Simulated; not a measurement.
Is this HfS3 structure stable?

It was relaxed at this level from a Materials Project cell.

Method: DFT PBE, scalar-relativistic, plane waves, PAW. The final run on the 8-atom cell used 420 eV, a Γ-centred 6×8×4 mesh, 0.02 eV smearing and no spin polarisation.

```
Hf S
1.0
     5.15466    0.00000    0.00000
     0.00000    3.61878    0.00000
    -1.07146    0.00000    9.85621
Hf S
2 6
Direct
  0.77922 0.75000 0.64045
  0.22078 0.25000 0.35955
  0.39161 0.75000 0.20165
  0.60839 0.25000 0.79835
  0.73996 0.25000 0.45161
  0.26004 0.75000 0.54839
  0.01511 0.25000 0.79893
  0.98489 0.75000 0.20107
```

Energies over the elements count from the elements' standard structures at the same level, with no fitted energy shifts.

**Question.** These tests were run: energy against the elements; phonons on a 1×2×1 q mesh. What do they show?

**Answer.**

```tsv
test	result
energy against the elements	−1.192 eV/atom
phonons on a 1×2×1 q mesh	no imaginary mode on the mesh, but the interpolation dips to 16i cm⁻¹ between its points
```

It fails none of these tests outright. Competing phases weren't compared here. Undecided within the accuracy: phonons on a 1×2×1 q mesh.

No dispersion correction is applied, so the spacing and binding between layers, chains or molecules are poorly described. Spin–orbit coupling, which can matter for Hf, is left out. The reference form of S is held partly by dispersion forces, which this level lacks. The run for the phonons used a 6×8×4 k mesh.

Wall-clock times, where recorded: PBE single point (8 atoms), 4.9 s; PBE cell relaxation (2 runs, 8 atoms), 31 s to 2.3 min each; PBE phonon run, 41 min. They ran on one thread of AMD EPYC 9R45 (Zen 5). Launch command: `dft run input.yaml --threads 1 --pin off --max-ram 2560MiB --backend cpu --events-out ev --progress --plain --runs-dir out`. This isn't a like-for-like benchmark. The hosts were shared, and the program was a development build.
